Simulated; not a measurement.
Two runs on VRu

The cell comes from COD entry 1527761, which wasn't checked; take it as a given geometry. The listed cell was then made from it by scaling, straining or moving an atom.

First run: DFT, PBE, all-electron LAPW, scalar-relativistic.

Command: `dft run input.yaml --threads 1 --pin off --max-ram 3072MiB --backend cpu --events-out ev --progress --plain --runs-dir out` The run took about 170 s on 1 thread of a shared machine.

```yaml
crystal:
  lattice:
    - [2.9289624651, 0.0, 0.0]
    - [0.0, 2.9289624651, 0.0]
    - [0.0, 0.0, 2.9289624651]
  atoms:
    - { symbol: V, position: [0.5, 0.5, 0.5], spin: 1.5 }
    - { symbol: Ru, position: [0.0, 0.0, 0.0] }
magnetization:
  spin_polarized: true
kpoints:
  mp_grid: { grid: [11, 11, 11] }
scf:
  occupations: { method: fermi_dirac, width: 0.05 }
hamiltonian:
  xc: pbe
  pseudopotentials: { kind: all_electron, lapw: { basis_error: 0.001 } }
output:
  forces: true
  stress: true
relax:
  f_tol: 0.005
  max_steps: 80
  cell: {}
```

Result: converged; relaxed volume 13.592 Å³/atom; moment 0.50 μB; 46 SCF iterations in all.

A second run of a changed input logged this at its end:

```
  atom   2  Ru     0.00000000     0.00000000     0.00000000
  max |Σ_I F_I| component: 9.20e-30 eV/Å
--- Stress (GPa, compression-positive) ---
       -0.038079      -0.000000      -0.000000
       -0.000000      -0.038079      -0.000000
       -0.000000      -0.000000      -0.038079
  P = ⅓ Tr σ = -0.0381 GPa (-0.381 kbar)
--- Relaxed structure (8 steps of the walk, 8 accepted, 1 SCFs on fresh bases) ---
  F+E_penalty+E_count = -148741.64393672 eV   max|allowed force component| = 2.235e-30 eV/Å   (the final SCF, on the basis selected at the relaxed cell)
  cell:  # Å, volume = 11.3233 Å³
    - [2.2455570552166297, 2.3030912251630703e-33, -1.2759285881565434e-33]
    - [1.789509906659807e-33, 2.2455570552166297, 0.0]
    - [-7.623472696532809e-34, 0.0, 2.2455570552166297]
  atoms:
    - { symbol: V, position: [0.5, 0.5, 0.5] }
    - { symbol: Ru, position: [-1.7808559611809108e-34, 1.5411253510273234e-36, -8.219335205450817e-36] }
```

What was wrong with the input?

A charge that the system can't hold, by this change (others could give a like log):
```diff
@@ -13,4 +13,5 @@
 scf:
   occupations: { method: fermi_dirac, width: 0.05 }
+  max_iter: 50
 hamiltonian:
   xc: pbe
@@ -23,3 +24,4 @@
   max_steps: 80
   cell: {}
+total_charge: -6
```
